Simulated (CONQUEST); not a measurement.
The system is Ag.

```
CELL_PARAMETERS angstrom
2.88888 0.00000 0.00000
0.00000 2.88888 0.00000
0.00000 0.00000 4.08550
ATOMIC_POSITIONS crystal
Ag 0.00000 0.00000 0.00000
Ag 0.50000 0.50000 0.50000
```

Base run:

```yaml
Program: CONQUEST 1.3
Functional: PBE
Potentials_or_basis: PseudoDojo NC PBE, SZ, grid cutoff 120 Ha
k_mesh: 9 × 9 × 7
Occupations: fermi-dirac, width 0.05 eV
Spin: no spin polarisation
```

Its results: band gap on the k mesh none (metal or under the smearing width); pressure 19.7 GPa.

Q: The run is repeated on the same cell with these changes: potentials or basis from PseudoDojo NC PBE, SZ, grid cutoff 120 Ha to PseudoDojo NC PBE, DZ, grid cutoff 120 Ha. What comes out?

A: Band gap on the k mesh none (metal or under the smearing width); pressure 4.4 GPa.

Caveats: the atomic basis is small; the basis of atomic orbitals isn't converged, which shifts pressures, moduli and gaps; the run breaks the cell's symmetry a little; the box holds several primitive cells, so bands are folded and the points are those of the box's own zone (some runs); so large a pressure means that the cell lies far from this level's equilibrium, or that cutoff or potentials fall short (some runs).

Timing: of two timed runs behind this (PBE single point), the shorter took 14 s of wall time and the longer 33 s, on one thread of Intel Xeon 6975P-C (Granite Rapids). Launch command: `Conquest`. The hosts were shared with other jobs.
